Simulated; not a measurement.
**CuAsSe2: LAPW beside PAW**

The same cell of CuAsSe2 is computed with full-potential LAPW, PAW on the default files and all-electron PAW on datasets made for the crystal, to set the results side by side.

Program: an electronic-structure code. Level of theory: DFT PBEsol, scalar-relativistic. These are calculated values, not measurements.

## (1) The structure to begin with

Symmetry: R3m, No. 160, trigonal system. The conventional cell has a = 4.391 Å, b = 4.391 Å, c = 17.571 Å, α = 90.00°, β = 90.00°, γ = 120.00°. Around Cu (site symmetry 3m) lie 4 Se at 2.45 to 2.58 Å. Around As (site symmetry 3m) lie 4 Se at 2.40 to 2.59 Å. Se (site symmetry 3m) has 1 As at 2.40 Å and 3 Cu at 2.58 Å as nearest neighbours. Se (site symmetry 3m) has 1 Cu at 2.45 Å and 3 As at 2.59 Å as nearest neighbours.

Coordinates:

```cif
data_structure
_symmetry_space_group_name_H-M 'R3m:H'
_symmetry_Int_Tables_number 160
_cell_length_a 4.3912
_cell_length_b 4.3912
_cell_length_c 17.5714
_cell_angle_alpha 90.000
_cell_angle_beta 90.000
_cell_angle_gamma 120.000
_cell_volume 293.44
loop_
_atom_site_label
_atom_site_type_symbol
_atom_site_symmetry_multiplicity
_atom_site_Wyckoff_symbol
_atom_site_fract_x
_atom_site_fract_y
_atom_site_fract_z
_atom_site_occupancy
Cu1 Cu 3 a 0.33333 0.66667 0.17429 1
As1 As 3 a 0.00000 0.00000 0.00494 1
Se1 Se 3 a 0.66667 0.33333 0.20145 1
Se2 Se 3 a 0.33333 0.66667 0.03499 1
```

The file gives the conventional cell by its symmetry; the runs use the cell typed in the input.

Structure from a Materials Project entry, not relaxed further.

Atoms are numbered in the order of the input: Cu1, As2, Se3, Se4.

## (2) Full-potential LAPW

Input file input.yaml:

```yaml
crystal:
  lattice:
    - [2.1956190066, 1.2676412245, 5.8571481732]
    - [-2.1956190066, 1.2676412245, 5.8571481732]
    - [0.0, -2.535282449, 5.8571481732]
  atoms:
    - { symbol: Cu, position: [0.492377, 0.492377, 0.492377] }
    - { symbol: As, position: [0.995063, 0.995063, 0.995063] }
    - { symbol: Se, position: [0.131883, 0.131883, 0.131883] }
    - { symbol: Se, position: [0.631677, 0.631677, 0.631677] }
kpoints:
  mp_grid: { grid: [7, 7, 7] }
  band_path:
    path:
      - [0.0, 0.0, 0.0]
      - [-0.5, -0.5, -0.5]
      - [-0.5, -0.1978935778, -0.8021064222]
      - [-0.1978935778, 0.1978935778, -0.5]
      - [0.0, 0.0, -0.5]
      - [0.0, 0.0, 0.0]
      - [0.0, 0.3489467889, -0.3489467889]
      - [-0.3489467889, 0.0, -0.6510532111]
      - [-0.5, 0.0, -0.5]
    npoints: 8
scf:
  occupations: { method: fermi_dirac, width: 0.03 }
hamiltonian:
  xc: pbesol
  pseudopotentials: { kind: all_electron, lapw: { basis_error: 0.001 } }
output:
  forces: true
  stress: true
  eigenvalues: true
  populations: true
  dos: { projected: true, de: 0.2, e_range: [-14, 8] }
```

Log:

```text
Cu: projections on atomic orbitals take those of the free atom 1s2 2s2 2p6 3s2 3p6 3d10 4s1, of charge +0.00 (hamiltonian.pseudopotentials.projection_atoms)
As: projections on atomic orbitals take those of the free atom 1s2 2s2 2p6 3s2 3p6 3d10 4s2 4p3, of charge +0.00 (hamiltonian.pseudopotentials.projection_atoms)
Se: projections on atomic orbitals take those of the free atom 1s2 2s2 2p6 3s2 3p6 3d10 4s2 4p4, of charge +0.00 (hamiltonian.pseudopotentials.projection_atoms)
LAPW: plane waves up to 9.158 Å⁻¹, error target 1.0e-3 eV per atom; small_component_spin mean_spin; Cu in spheres of 1.235 Å, 19 of its electrons in bands, Dirac shells []; As in spheres of 1.209 Å, 23 of its electrons in bands, Dirac shells []; Se in spheres of 1.195 Å, 24 of its electrons in bands, Dirac shells []
Engine: dft
Pseudopotentials: kind: all_electron
Pseudopotential: Cu, LAPW, valence charge 19, Koelling and Harmon's equation, gaussian nucleus
Pseudopotential: As, LAPW, valence charge 23, Koelling and Harmon's equation, gaussian nucleus
Pseudopotential: Se, LAPW, valence charge 24, Koelling and Harmon's equation, gaussian nucleus
Functional definition: PBEsol
  exchange = pbesol_x
  correlation = pbesol_c
Crystal: 4 atoms, lattice volume = 97.812 Å³
Basis set: ecut = 319.5681178853119 eV, 1259 PW (Γ), FFT grids on a1−a3, a2−a3, a3, exchange–correlation at level 2
Bands: 54, of which v1, the nominal top of the filled ones, is band 45 counted from 1 (44 counted from 0)
Symmetry: 6 space group operations
Space group: R3m (ITA 160), of the structure as read, at distance tolerance 4.6e-5 Å
k-points: 44 of 343 (time reversal used)
Non-local potential: Cu, projectors of the file, none
Non-local potential: As, projectors of the file, none
Non-local potential: Se, projectors of the file, none
Initial density: superposition of atomic densities (chi_scale 0.1, normalization cell, long waves kept (reshape's long-wave potential 0.05 eV rms))
Initial wavefunctions: plane waves of lowest kinetic energy (no species holds an atomic orbital)
Functional: x = pbesol(κ = 0.804, μ = 0.12345679012345678), c = pbesol(β = 0.046)
iter 1 solved again at ethr=1.39e-3 eV; its pass at ethr=1.00e-1 eV (dr2=1.25e0 eV) is discarded
SCF iter   1: F=—  HF=-238640.938986 eV  |F-HF|=—  |Δ(HF+E_count)|=         —  Δρ=2.99e-2  dr2=1.25e0  ethr=1.39e-3  ⟨swp⟩=2.0  Hψ=14672  notcnv=0
preconditioner: auto → Resta (q_TF=auto, 2.691 Å⁻¹)  ε∞=5.5  [insulator: Δε(μ)=0.414 eV  Ē_g=9.393 eV  σ=0.030 eV  W_gap=1.00  n_scr=28 (ndim 8)  ℏωp=19.9 eV  f_vac=0.196  D(μ)=0.00/eV (n_scr^D=0)  ε∞_Penn≈5.5]
SCF iter   2: F=—  HF=-238642.681542 eV  |F-HF|=—  |Δ(HF+E_count)|=    1.74e0  Δρ=2.28e-2  dr2=1.41e0  ethr=1.39e-3  ⟨swp⟩=3.0  Hψ=7660  notcnv=0
SCF iter   3: F=—  HF=-238640.696559 eV  |F-HF|=—  |Δ(HF+E_count)|=    1.98e0  Δρ=1.54e-2  dr2=6.53e-1  ethr=1.39e-3  ⟨swp⟩=2.8  Hψ=7023  notcnv=0
SCF iter   4: F=—  HF=-238640.346405 eV  |F-HF|=—  |Δ(HF+E_count)|=   3.50e-1  Δρ=1.10e-2  dr2=2.37e-1  ethr=7.25e-4  ⟨swp⟩=3.0  Hψ=7467  notcnv=0
SCF iter   5: F=—  HF=-238640.264200 eV  |F-HF|=—  |Δ(HF+E_count)|=   8.22e-2  Δρ=5.05e-3  dr2=4.37e-2  ethr=2.64e-4  ⟨swp⟩=2.0  Hψ=6991  notcnv=0
SCF iter   6: F=—  HF=-238640.242685 eV  |F-HF|=—  |Δ(HF+E_count)|=         —  Δρ=1.48e-3  dr2=4.69e-3  ethr=4.85e-5  ⟨swp⟩=2.0  Hψ=6951  notcnv=0
the basis was enlarged: its passes take 290.6 KiB over the memory plan, 1 of 1 planned eigensolver slots
iter 7 solved again at ethr=3.20e-7 eV; its pass at ethr=5.22e-6 eV (dr2=2.88e-4 eV) is discarded
SCF iter   7: F=—  HF=-238640.240301 eV  |F-HF|=—  |Δ(HF+E_count)|=   2.38e-3  Δρ=3.86e-4  dr2=2.87e-4  ethr=3.20e-7  ⟨swp⟩=2.0  Hψ=11448  notcnv=0
SCF iter   8: F=—  HF=-238640.240416 eV  |F-HF|=—  |Δ(HF+E_count)|=   1.15e-4  Δρ=1.31e-4  dr2=4.23e-5  ethr=3.19e-7  ⟨swp⟩=3.0  Hψ=6724  notcnv=0
SCF iter   9: F=—  HF=-238640.240443 eV  |F-HF|=—  |Δ(HF+E_count)|=   2.71e-5  Δρ=5.57e-5  dr2=5.84e-6  ethr=4.70e-8  ⟨swp⟩=3.0  Hψ=6992  notcnv=0
SCF iter  10: F=—  HF=-238640.240444 eV  |F-HF|=—  |Δ(HF+E_count)|=   7.57e-7  Δρ=3.44e-5  dr2=2.65e-6  ethr=6.49e-9  ⟨swp⟩=3.0  Hψ=6890  notcnv=0
SCF iter  11: F=—  HF=-238640.240444 eV  |F-HF|=—  |Δ(HF+E_count)|=   1.28e-7  Δρ=1.50e-5  dr2=4.33e-7  ethr=2.94e-9  ⟨swp⟩=2.8  Hψ=6674  notcnv=0
SCF iter  12: F=—  HF=-238640.240444 eV  |F-HF|=—  |Δ(HF+E_count)|=   3.83e-7  Δρ=5.77e-6  dr2=6.32e-8  ethr=4.81e-10  ⟨swp⟩=3.0  Hψ=7032  notcnv=0
SCF iter  13: F=-238640.240444 eV  HF=-238640.240444 eV  |F-HF|=4.54e-9  |Δ(HF+E_count)|=   7.80e-9  Δρ=2.39e-6  dr2=1.04e-8  ethr=7.02e-11  ⟨swp⟩=3.0  Hψ=6944  notcnv=0
SCF 1 converged in 13 iterations: F = -238640.240444 eV  dr2 = 1.04e-8
NSCF: frozen V_eff on 65 k-points
SCF converged after 13 iterations
Free energy (F): -238640.240444 eV
Harris-Foulkes:  -238640.240444 eV  (|F-HF|=4.54e-9)
Internal energy: -238640.240444 eV  (E = F + TS)
E sigma→0 (E₀):  -238640.240444 eV
Entropy (-TS):   -0.000001 eV (-0.000 meV/atom)
Fermi energy:    8.493997 eV
--- Per-component energies (eV) ---
  E_band       = -5106.620194
  E_kinetic    = 243888.162834
  E_xc         = -8739.217670
  E_electrostatic = -473789.185608  (all electrons and nuclei)
  E_smearing   = -0.000001  (= −TS)
  E_closure    = 0.000000  (closes the sum)
  E_atoms      = -238623.218297  (free atoms, spherical and without spin; not in F)
  Σ components = -238640.240444   (vs F -238640.240444, Δ=0.00e0)
  Basis errors (estimates in eV, not in F): energy 4.5e-4 per atom: plane waves 4.1e-4 (2.4e-4 summed), levels above the bands 7.0e-109, relativity 1.6e-8, radial functions 4.5e-5, core shells 1.2e-9; eigenvalues (radial functions only) 9.8e-7; not estimated: angular momenta, meshes, grids; target (lapw.basis_error) 1.0e-3; muffin-tin radii Cu 1.235 Å, As 1.209 Å, Se 1.195 Å
--- Forces (eV/Å), atoms counted from 1 ---
  atom   1  Cu     0.00000000    -0.00000000     0.11250306
  atom   2  As     0.00000000     0.00000000     0.08393071
  atom   3  Se     0.00000000    -0.00000000    -0.07355331
  atom   4  Se     0.00000000    -0.00000000    -0.12289255
  max |Σ_I F_I| component: 1.21e-5 eV/Å
--- Stress (GPa, compression-positive) ---
       -2.889734       0.000000      -0.000000
        0.000000      -2.889734       0.000000
        0.000000       0.000000      -2.990634
  P = ⅓ Tr σ = -2.9234 GPa (-29.234 kbar)
--- Band table (eV; the first three rows and the last of 44) ---
  k-point 0: bands = ["-199.9333", "-199.5790", "-177.5339", "-139.6425", "-139.6425", "-139.5097", "-139.3333", "-139.1968", "-139.1968", "-121.1134", "-121.1134", "-121.0587", "-103.0023", "-60.6109", "-60.5304", "-60.5304", "-40.0983", "-40.0983", "-39.9952", "-39.9952", "-39.9651", "-39.7438", "-39.7026", "-39.7026", "-39.5979", "-39.5979", "-28.3605", "-28.3605", "-28.3178", "-28.3178", "-28.3147", "-6.8665", "-4.7632", "-0.8171", "3.5525", "3.9914", "3.9914", "5.1313", "5.1313", "5.4313", "6.4090", "6.4090", "7.7728", "8.0845", "8.0845", "8.9150", "8.9150", "9.4018", "11.3406", "13.2947", "13.2947", "14.3407", "15.5899", "17.8005"]
  k-point 1: bands = ["-199.9333", "-199.5790", "-177.5339", "-139.6425", "-139.6425", "-139.5097", "-139.3333", "-139.1968", "-139.1968", "-121.1134", "-121.1134", "-121.0587", "-103.0023", "-60.6109", "-60.5304", "-60.5304", "-40.0983", "-40.0983", "-39.9952", "-39.9952", "-39.9651", "-39.7438", "-39.7026", "-39.7026", "-39.5979", "-39.5979", "-28.3605", "-28.3604", "-28.3178", "-28.3178", "-28.3146", "-6.7309", "-4.7656", "-1.1177", "3.0085", "3.8146", "4.5332", "5.1366", "5.2586", "5.3923", "6.4369", "6.4423", "7.4404", "7.5625", "7.8408", "9.0742", "9.3890", "10.3169", "11.1932", "13.2216", "13.7507", "15.0515", "15.8123", "16.9786"]
  k-point 2: bands = ["-199.9333", "-199.5790", "-177.5339", "-139.6425", "-139.6425", "-139.5097", "-139.3333", "-139.1968", "-139.1968", "-121.1134", "-121.1134", "-121.0587", "-103.0023", "-60.6109", "-60.5304", "-60.5304", "-40.0983", "-40.0983", "-39.9952", "-39.9952", "-39.9651", "-39.7437", "-39.7026", "-39.7026", "-39.5979", "-39.5978", "-28.3606", "-28.3602", "-28.3179", "-28.3178", "-28.3144", "-6.3520", "-4.8291", "-1.7914", "2.9010", "3.4740", "4.2148", "4.9512", "5.1928", "5.9805", "6.4823", "6.5286", "6.8401", "7.3431", "7.3798", "9.6202", "10.4903", "10.9357", "11.5102", "13.6320", "14.8022", "15.2010", "16.1579", "16.4809"]
  k-point 43: bands = ["-199.9333", "-199.5790", "-177.5339", "-139.6425", "-139.6425", "-139.5097", "-139.3333", "-139.1968", "-139.1968", "-121.1134", "-121.1134", "-121.0587", "-103.0023", "-60.6109", "-60.5304", "-60.5304", "-40.0983", "-40.0983", "-39.9952", "-39.9952", "-39.9651", "-39.7438", "-39.7026", "-39.7026", "-39.5979", "-39.5979", "-28.3605", "-28.3604", "-28.3178", "-28.3178", "-28.3146", "-6.5624", "-5.1220", "-0.9217", "3.5724", "3.7975", "4.4730", "5.1038", "5.1545", "5.3533", "6.4579", "6.4768", "6.9021", "7.5105", "7.6771", "9.1119", "9.6627", "10.5697", "11.1796", "13.5819", "14.2198", "14.7374", "15.2162", "15.4210"]
--- Löwdin populations: 4 sites ---
  site symbol       q [e]
     0     Cu     28.4488
     1     As     32.7424
     2     Se     34.4036
     3     Se     34.1489
  spilling = 0.001971 (of n_electrons = 130.000000)
```

Wall time 2.3 min (1 thread, shared host).

Result: pressure -2.92 GPa; gap 0.32 eV, indirect from H0–L to T–H2; largest force 0.123 eV/Å.

At the corners of the path (eV, zero at the valence-band top):

```csv
point,band 42,band 43,band 44,band 45,band 46,band 47,band 48
Γ,-2.02,-0.66,-0.35,-0.35,0.49,0.49,0.97
T,-1.96,-1.56,-0.74,-0.74,0.97,0.97,1.53
H2,-1.85,-1.70,-1.08,-0.16,0.62,1.85,3.19
H0,-1.85,-1.70,-1.08,-0.16,0.62,1.85,3.19
L,-1.92,-1.87,-1.44,-1.18,2.04,2.83,3.26
Γ,-2.02,-0.66,-0.35,-0.35,0.49,0.49,0.97
S0,-1.83,-1.69,-1.15,-0.06,0.69,1.86,3.25
S2,-1.83,-1.69,-1.15,-0.06,0.69,1.86,3.25
F,-1.92,-1.77,-1.13,-0.69,0.85,2.42,2.69
```

States per cell, counted by energy window (eV from the valence-band top, on a grid of 0.20 eV):

| from | to | total | Se 4p | Cu 3d | As 4p |
| --- | --- | --- | --- | --- | --- |
| -10 | -9 | 0.43 | 0.06 | 0.00 | 0.01 |
| -9 | -8 | 0.00 | 0.00 | 0.00 | 0.00 |
| -8 | -7 | 0.00 | 0.00 | 0.00 | 0.00 |
| -7 | -6 | 0.10 | 0.05 | 0.00 | 0.04 |
| -6 | -5 | 2.80 | 1.63 | 0.07 | 0.90 |
| -5 | -4 | 2.76 | 1.71 | 0.15 | 0.64 |
| -4 | -3 | 4.47 | 2.61 | 1.42 | 0.22 |
| -3 | -2 | 1.88 | 0.48 | 1.02 | 0.19 |
| -2 | -1 | 7.51 | 0.86 | 6.05 | 0.34 |
| -1 | 0 | 2.49 | 1.05 | 1.07 | 0.19 |
| 0 | 1 | 1.18 | 0.41 | 0.06 | 0.53 |
| 1 | 2 | 1.81 | 0.65 | 0.04 | 0.77 |
| 2 | 3 | 2.69 | 0.91 | 0.03 | 1.07 |
| 3 | 4 | 2.08 | 0.59 | 0.02 | 0.38 |
| 4 | 5 | 0.58 | 0.07 | 0.00 | 0.01 |

[end of part 1 of 2]
